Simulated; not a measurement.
The system is Te.

```
Te
1.0
     2.30590    1.33131    1.69095
    -2.30590    1.33131    1.69095
     0.00000   -2.66263    1.69095
Te
1
Cartesian
  0.0000 0.0000 2.5364
```

This isn't the form of Te at room conditions, which is trigonal, of chains.

Base run:

```yaml
Program: an electronic-structure code
Functional: PBEsol
Potentials_or_basis: all-electron LAPW, scalar-relativistic
Cutoff: 179 eV
Density_cutoff: 717 eV
Basis_error_allowed: 0.001 eV/atom
k_mesh: 9 × 9 × 9
Occupations: fermi-dirac, width 0.05 eV
Spin: no spin polarisation
```

Its results: pressure -0.1 GPa.

After a change of settings the same cell gave: pressure 0.7 GPa. Which change was it?
A. potentials or basis from all-electron LAPW, scalar-relativistic to all-electron PAW datasets made for the crystal; k mesh from 9 × 9 × 9 to 6 × 6 × 6
B. functional from PBEsol to r2SCAN
C. potentials or basis from all-electron LAPW, scalar-relativistic to all-electron LAPW, non-relativistic
D. k mesh from 9 × 9 × 9 to 5 × 5 × 5; occupations from fermi-dirac, width 0.05 eV to fermi-dirac, width 0.03 eV

C.

Caveats: relativity is left out, which matters for the heavier elements (some runs).

Not every run made on this cell is shown here.

Run times: 10 timed runs behind this needed 0.89 to 16 s of wall time each (median 5.7 s), on 1 to 2 threads of various Arm Neoverse and Intel Xeon processors. The hosts were shared, so the times are rough. The program was a development build.
